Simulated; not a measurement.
# Tl2MoO4, one structure, two calculations

Cell: a measured structure from the Crystallography Open Database (COD), ions relaxed with PBE at fixed cell.

Space group P-3m1 (No. 164); a = 6.2660, c = 8.1030 Å, γ = 120.00°.

```csv
site,Wyckoff,site symmetry,x,y,z
Tl1,1a,-3m.,0.0000,0.0000,0.0000
Tl2,1b,-3m.,0.0000,0.0000,0.5000
Tl3,2d,3m.,0.6667,0.3333,0.1688
Mo,2d,3m.,0.6667,0.3333,0.6857
O7,2d,3m.,0.6667,0.3333,0.4665
O9,6i,.m.,0.1794,0.8206,0.2389
```

One atom of each set is listed.

First run. Level of theory: DFT, PBE, plane waves and PAW, scalar-relativistic, 420 eV cutoff, Γ-centred 4×4×3 k-points, Fermi–Dirac smearing 0.02 eV.

```
site  V_zz (10²¹ V/m²)     η
 Tl1             -9.92  0.00
 Tl2            -11.14  0.00
 Tl3             -22.6  0.00
  Mo             -1.38  0.00
  O7              3.03  0.00
  O9              1.08  0.43
```

Second run. The same atoms and settings, except that the functional is r2SCAN and the cutoff is 500 eV.

**Question.** What does the second run give?

**Answer.** 

| site | V_zz | η | change of V_zz |
| --- | --- | --- | --- |
| Tl1 | -9.90 | 0.00 | +0.02 |
| Tl2 | -10.77 | 0.00 | +0.37 |
| Tl3 | -22.8 | 0.00 | -0.15 |
| Mo | -1.46 | 0.00 | -0.08 |
| O7 | 3.08 | 0.00 | +0.05 |
| O9 | 1.25 | 0.42 | +0.17 |

The largest change of V_zz is on Tl2, from -11.14 to -10.77. In per cent, |V_zz| changes by -3 to +1 on Tl, +6 on Mo, +2 to +16 on O (all sites that start above 0.5).

Spin–orbit coupling is left out, which by the program's warning shifts gradients at and beside heavy atoms such as Tl by some per cent, and by up to a factor of two. The database entry as given showed forces above 3 eV/Å or a pressure above 30 GPa, though relaxing it moves no atom far.
For the second run: The largest force is 0.4 eV/Å, so the atoms aren't at the calculated equilibrium and relaxing them would move these values.

Timing: of two timed runs behind this (inputs of 14 atoms), the shorter took 39 s of wall time and the longer 89 s, on one thread of Arm Neoverse V1. Launch command: `dft run input.yaml --threads 1 --pin off --max-ram 2560MiB --backend cpu --events-out ev --progress --plain --runs-dir out`. The hosts were shared, so the times are rough. The program was a development build.
